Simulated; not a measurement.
# HfS2 (P-3m1): a series of runs, part 2 of 2

The steps go on from the part before.

## Step 4: Single point, PBE

input.yaml

```yaml
crystal:
  lattice:
    - [3.63966418, 0.0, 0.0]
    - [-1.81983209, 3.1520416411, 0.0]
    - [0.0, 0.0, 6.05556247]
  atoms:
    - { symbol: Hf, position: [0.0, 0.0, 0.0] }
    - { symbol: S, position: [0.3333333333, 0.6666666667, 0.23604795] }
    - { symbol: S, position: [0.6666666667, 0.3333333333, 0.76395205] }
kpoints:
  mp_grid: { grid: [6, 6, 4] }
scf:
  occupations: { method: fermi_dirac, width: 0.04 }
hamiltonian:
  xc: pbe
  pseudopotentials: { kind: all_electron, lapw: { basis_error: 0.002 } }
output:
  forces: true
  stress: true
  eigenvalues: true
```

Potentials or basis: all-electron LAPW, scalar-relativistic.

Started as:

```sh
> dft run input.yaml --threads 2 --pin off --max-ram 5120MiB --backend cpu --events-out ev --progress --plain --runs-dir out
```

The program printed:

```text
Warning: RAYON_NUM_THREADS=2 ignored (pool sized by the plan → 2); use --threads N
LAPW: plane waves up to 7.829 Å⁻¹, error target 2.0e-3 eV per atom; small_component_spin mean_spin; S in spheres of 1.078 Å, 14 of its electrons in bands, Dirac shells []; Hf in spheres of 1.464 Å, 36 of its electrons in bands, Dirac shells [] (how accurate: hamiltonian.pseudopotentials.lapw.basis_error, Limitations)
Engine: dft, x86_64-unknown-linux-gnu
Pseudopotentials: kind: all_electron
Pseudopotential: Hf, LAPW, valence charge 36, lapw/all_electron/scalar/gaussian/Hf, Koelling and Harmon's equation, gaussian nucleus
Pseudopotential: S, LAPW, valence charge 14, lapw/all_electron/scalar/gaussian/S, Koelling and Harmon's equation, gaussian nucleus
Functional definition: PBE
  parameter kappa = 0.804
  parameter beta = 0.06672455060314922
  exchange = pbe_x(kappa = kappa, mu = beta*pi^2/3)
  correlation = pbe_c(beta = beta)
Crystal: 3 atoms, lattice volume = 69.472 Å³
Basis set: ecut = 233.51924154956103 eV, 549 PW (Γ), exchange–correlation at level 2
Bands: 39, of which v1, the nominal top of the filled ones, is band 32 counted from 1 (31 counted from 0)
Symmetry: 12 space group operations
Space group: P-3m1 (ITA 164), of the structure as read, at distance tolerance 4.1e-5 Å
k-points: 24 of 144
Non-local potential: Hf, projectors of the file, none
Non-local potential: S, projectors of the file, none
Initial density: superposition of atomic densities (chi_scale 0.1, normalization cell, long waves kept (reshape's long-wave potential 0.18 eV rms))
Initial wavefunctions: plane waves of lowest kinetic energy (no species holds an atomic orbital)
Functional: x = pbe(κ = 0.804, μ = 0.2195149727645171), c = pbe(β = 0.06672455060314922)
iter 1 solved again at ethr=3.73e-3 eV; its pass at ethr=1.00e-1 eV (dr2=2.39e0 eV) is discarded
SCF iter   1: F=—  HF=-431981.165917 eV  |F-HF|=—  |Δ(HF+E_count)|=         —  Δρ=4.77e-2  dr2=2.39e0  ethr=3.73e-3  ⟨swp⟩=2.0  Hψ=6242  notcnv=0
preconditioner: auto → Resta (q_TF=auto, 2.691 Å⁻¹)  ε∞=3.6  [insulator: Δε(μ)=2.175 eV  Ē_g=16.533 eV  σ=0.040 eV  W_gap=1.00  n_scr=22 (ndim 8)  ℏωp=26.7 eV  f_vac=0.177  D(μ)=0.00/eV (n_scr^D=0)  ε∞_Penn≈3.6]
SCF iter   2: F=—  HF=-431980.349106 eV  |F-HF|=—  |Δ(HF+E_count)|=   8.17e-1  Δρ=1.82e-2  dr2=3.59e-1  ethr=3.73e-3  ⟨swp⟩=3.0  Hψ=2851  notcnv=0
SCF iter   3: F=—  HF=-431980.296584 eV  |F-HF|=—  |Δ(HF+E_count)|=   5.25e-2  Δρ=1.13e-2  dr2=1.20e-1  ethr=5.61e-4  ⟨swp⟩=2.9  Hψ=2839  notcnv=0
SCF iter   4: F=—  HF=-431980.284286 eV  |F-HF|=—  |Δ(HF+E_count)|=         —  Δρ=4.14e-3  dr2=1.47e-2  ethr=1.88e-4  ⟨swp⟩=2.0  Hψ=2795  notcnv=0
the basis was enlarged: its passes take 187.4 KiB over the memory plan, 2 of 2 planned eigensolver slots
SCF iter   5: F=—  HF=-431980.280486 eV  |F-HF|=—  |Δ(HF+E_count)|=   3.80e-3  Δρ=1.40e-3  dr2=1.62e-3  ethr=2.29e-5  ⟨swp⟩=2.0  Hψ=2731  notcnv=0
iter 6 solved again at ethr=1.96e-7 eV; its pass at ethr=2.53e-6 eV (dr2=1.25e-4 eV) is discarded
SCF iter   6: F=—  HF=-431980.281845 eV  |F-HF|=—  |Δ(HF+E_count)|=   1.36e-3  Δρ=4.05e-4  dr2=1.25e-4  ethr=1.96e-7  ⟨swp⟩=2.0  Hψ=4676  notcnv=0
SCF iter   7: F=—  HF=-431980.282120 eV  |F-HF|=—  |Δ(HF+E_count)|=   2.75e-4  Δρ=8.73e-5  dr2=8.76e-6  ethr=1.96e-7  ⟨swp⟩=3.0  Hψ=2788  notcnv=0
SCF iter   8: F=—  HF=-431980.282146 eV  |F-HF|=—  |Δ(HF+E_count)|=   2.53e-5  Δρ=2.35e-5  dr2=6.08e-7  ethr=1.37e-8  ⟨swp⟩=3.0  Hψ=2836  notcnv=0
SCF iter   9: F=-431980.282148 eV  HF=-431980.282148 eV  |F-HF|=9.80e-8  |Δ(HF+E_count)|=   2.15e-6  Δρ=6.46e-6  dr2=4.65e-8  ethr=9.50e-10  ⟨swp⟩=3.0  Hψ=2820  notcnv=0
SCF 1 converged in 9 iterations: F = -431980.282148 eV  dr2 = 4.65e-8
SCF converged after 9 iterations
Free energy (F): -431980.282148 eV
Harris-Foulkes:  -431980.282148 eV  (|F-HF|=9.80e-8)
Internal energy: -431980.282148 eV  (E = F + TS)
E sigma→0 (E₀):  -431980.282148 eV
Entropy (-TS):   -0.000000 eV (-0.000 meV/atom)
Fermi energy:    9.599722 eV
--- Per-component energies (eV) ---
  E_band       = -4594.012252
  E_kinetic    = 478305.615965
  E_xc         = -9811.985362
  E_electrostatic = -900473.912751  (all electrons and nuclei)
  E_smearing   = -0.000000  (= −TS)
  E_closure    = 0.000000  (closes the sum)
  E_atoms      = -431960.085912  (free atoms, spherical and without spin; not in F)
  Σ components = -431980.282148   (vs F -431980.282148, Δ=0.00e0)
  Basis errors (estimates in eV, not in F): energy 8.9e-4 per atom: plane waves 8.1e-4 (4.8e-4 summed), levels above the bands 7.5e-84, relativity 5.1e-8, radial functions 8.5e-5, core shells 1.3e-6; eigenvalues (radial functions only) 5.1e-6; not estimated: angular momenta, meshes, grids; target (lapw.basis_error) 2.0e-3; muffin-tin radii S 1.078 Å, Hf 1.464 Å
--- Forces (eV/Å), atoms counted from 1 ---
  atom   1  Hf    -0.00000000     0.00000000     0.00000000
  atom   2  S      0.00000000     0.00000000     0.21388228
  atom   3  S      0.00000000    -0.00000000    -0.21388228
  max |Σ_I F_I| component: 1.39e-17 eV/Å
--- Stress (GPa, compression-positive) ---
        1.732258       0.000000       0.000000
        0.000000       1.732258       0.000000
        0.000000       0.000000       2.412575
  P = ⅓ Tr σ = 1.9590 GPa (19.590 kbar)
--- Band table (eV; the first three rows and the last of 24) ---
  k-point 0: bands = ["-195.3317", "-195.3317", "-192.3841", "-192.3830", "-192.3830", "-192.3567", "-192.3567", "-140.1006", "-140.1006", "-140.1006", "-140.1006", "-140.0991", "-140.0991", "-52.9429", "-21.6296", "-21.5139", "-21.5139", "-3.9921", "-3.0744", "-2.9103", "-2.8910", "-2.8910", "-2.8837", "-2.8837", "-2.8685", "-2.1507", "4.4617", "6.2476", "6.2476", "8.9560", "8.9796", "8.9796", "11.0279", "11.0279", "11.7106", "14.5259", "14.5853", "14.5853", "14.8964"]
  k-point 1: bands = ["-195.3317", "-195.3317", "-192.3841", "-192.3830", "-192.3830", "-192.3567", "-192.3567", "-140.1006", "-140.1006", "-140.1006", "-140.1006", "-140.0991", "-140.0991", "-52.9429", "-21.6296", "-21.5139", "-21.5139", "-3.9196", "-3.0954", "-2.9103", "-2.8910", "-2.8910", "-2.8837", "-2.8837", "-2.8685", "-2.2624", "4.8345", "6.2603", "6.2603", "8.2164", "8.9349", "8.9349", "11.0131", "11.0131", "11.8806", "14.7359", "14.7359", "15.0002", "15.3203"]
  k-point 2: bands = ["-195.3317", "-195.3317", "-192.3841", "-192.3830", "-192.3830", "-192.3567", "-192.3567", "-140.1006", "-140.1006", "-140.1006", "-140.1006", "-140.0991", "-140.0991", "-52.9429", "-21.6297", "-21.5139", "-21.5139", "-3.8333", "-3.1279", "-2.9103", "-2.8911", "-2.8911", "-2.8837", "-2.8837", "-2.8685", "-2.3741", "5.3557", "6.2733", "6.2733", "7.4266", "8.8909", "8.8909", "10.9981", "10.9981", "11.9636", "14.8986", "14.8986", "15.2102", "16.3859"]
  k-point 23: bands = ["-195.3317", "-195.3317", "-192.3841", "-192.3830", "-192.3830", "-192.3567", "-192.3567", "-140.1006", "-140.1006", "-140.1006", "-140.1006", "-140.0991", "-140.0991", "-52.9358", "-21.6456", "-21.6456", "-21.5875", "-2.9833", "-2.9833", "-2.8994", "-2.8941", "-2.8916", "-2.8916", "-2.8740", "-2.3431", "-2.3431", "5.3083", "5.4102", "5.4102", "6.9841", "7.2488", "7.2488", "11.7916", "12.4638", "12.4638", "15.2362", "15.2362", "17.3611", "17.6790"]
```

Wall time 2.2 s (2 threads of AMD EPYC 9R45 (Zen 5), shared host); peak memory 0.36 GiB.

Results:

```yaml
Free_energy: -431980.2821 eV
Pressure: 2.0 GPa
Largest_force: 0.214 eV/Å
Band_gap_on_the_k_mesh: 1.21 eV, indirect (least direct gap 1.98 eV)
```

Forces on the atoms (eV/Å):
```
Hf   0.000  0.000  0.000
S    0.000  0.000  0.214
S    0.000  0.000 -0.214
```

Levels at points of the mesh, in eV from the valence-band top:
| k point | band 28 | band 29 | band 30 | band 31 | band 32 | band 33 | band 34 | band 35 | band 36 | band 37 |
| --- | --- | --- | --- | --- | --- | --- | --- | --- | --- | --- |
| (0.00, 0.00, 0.00) | -2.73 | -2.73 | -0.02 | 0.00 | 0.00 | 2.05 | 2.05 | 2.73 | 5.55 | 5.61 |
| (0.00, 0.00, -0.50) | -2.71 | -2.71 | -1.55 | -0.09 | -0.09 | 2.02 | 2.02 | 2.98 | 5.92 | 5.92 |
| (0.00, -0.50, 0.00) | -2.82 | -2.42 | -2.36 | -1.71 | -1.20 | 1.35 | 4.09 | 4.10 | 6.40 | 6.49 |
| (0.00, -0.50, -0.50) | -3.28 | -2.52 | -2.25 | -1.03 | -0.87 | 1.21 | 4.08 | 4.14 | 5.88 | 6.07 |

Caveat: spin-orbit coupling is left out, which moves the levels of the heavy elements; this functional lacks dispersion, which binds the layers, so the pressure and a relaxed spacing across them are unreliable.

## Step 5: Single point, LDA+U (cell squeezed)

input.yaml

```yaml
crystal:
  lattice: { a: 3.5398967127, b: 3.5398967126, c: 5.8895723948, alpha: 90.0, beta: 90.0, gamma: 119.9999999999 }
  atoms:
    - { symbol: Hf, position: [0.0, 0.0, 0.0] }
    - { symbol: S, position: [0.3333333333, 0.6666666667, 0.23604795] }
    - { symbol: S, position: [0.6666666667, 0.3333333333, 0.76395205] }
kpoints:
  mp_grid: { grid: [8, 8, 5] }
scf:
  occupations: { method: fixed }
hamiltonian:
  xc: lda
  pseudopotentials: { kind: all_electron, lapw: { basis_error: 0.03 } }
  hubbard:
    sites: [{ species: Hf, l: d, u_eff: 5 }]
    double_counting: fll
    projectors: atomic
output:
  forces: true
  stress: true
  eigenvalues: true
  hubbard: {}
  xc_energy_on_converged_density: [rpbe, lda, pbe]
```

Started as:

```sh
> dft run input.yaml --threads 2 --pin off --max-ram 5120MiB --backend cpu --events-out ev --progress --plain --runs-dir out
```

Wall time 3.5 s (2 threads of AMD EPYC 9R45 (Zen 5), shared host); peak memory 0.35 GiB.

These settings aren't checked as converged (typed here: hamiltonian.pseudopotentials.lapw.basis_error = 0.03): the numbers below hold their error.

Results:

```
Free energy            : -431665.1750 eV
Pressure               : 5.3 GPa
Largest force          : 0.808 eV/Å
Band gap on the k mesh : 1.25 eV, indirect (least direct gap 1.99 eV)
```

Caveat: U is the effective U less J, on atomic orbitals that reach past the spheres; spin-orbit coupling is left out, which moves the levels of the heavy elements; an odd mesh through Γ misses points on the zone boundary, where band edges often lie.

## Step 6: Summary

| task | level | U | cell | k mesh | cutoff (eV) | smearing | start of the occupations | double counting | hubbard projectors | scf convergence dr2 threshold | basis error allowed | other keys | mesh quality | gap on the mesh (eV) | pressure (GPa) | largest force (eV/Å) |
| --- | --- | --- | --- | --- | --- | --- | --- | --- | --- | --- | --- | --- | --- | --- | --- | --- |
| single point | PBE | - | as given | 4 × 4 × 2 | 234 | fermi-dirac 0.02 eV | - | - | - | - | 0.002 eV/atom | - | coarse | 1.18 | 2.3 | 0.19 |
| relaxation of cell and atoms | PBEsol+D3(BJ)+U | Hf d U = 6.2 eV | relaxed from: cell stretched | 8 × 8 × 5 | - | cold 0.1 eV | auto | fll | atomic | 1e-08 | 0.001 eV/atom | scf.convergence.dr2_threshold = 1e-08 | not flagged | 1.32 | 0.0 | - |
| single point | PBE | - | as given | 6 × 6 × 4 | 234 | fermi-dirac 0.04 eV | - | - | - | - | 0.002 eV/atom | - | not flagged | 1.21 | 2.0 | 0.21 |

Alike in all rows: potentials or basis all-electron LAPW, scalar-relativistic; no spin polarisation.

Caveats: some runs use coarse meshes; spin-orbit coupling is left out, which moves the levels of the heavy elements; this functional lacks dispersion, which binds the layers, so the pressure and a relaxed spacing across them are unreliable (some runs); U is the effective U less J, on atomic orbitals that reach past the spheres (some runs); an odd mesh through Γ misses points on the zone boundary, where band edges often lie (some runs).

Compare energies only between runs with the same functional and basis.

## Step 7: Comparison with measurements

Step 4. Against the measured gap of HfS2, 1.96 eV (indirect; quoted in “Stress-Tuned Optical Transitions in Layered 1T-MX2 (M= Hf, Zr, Sn; X= S, Se) Crystals”, 2022, arxiv:2210.12074), the calculated 1.21 eV is off by -0.75 eV. Spin-orbit coupling on Hf is left out. The value is that of PBE on a finite k mesh, which can miss the band edges, without temperature or zero-point motion. Semilocal functionals fall short of measured gaps as a rule. The cell is a database's relaxed one, not the measured one, which moves gaps too.
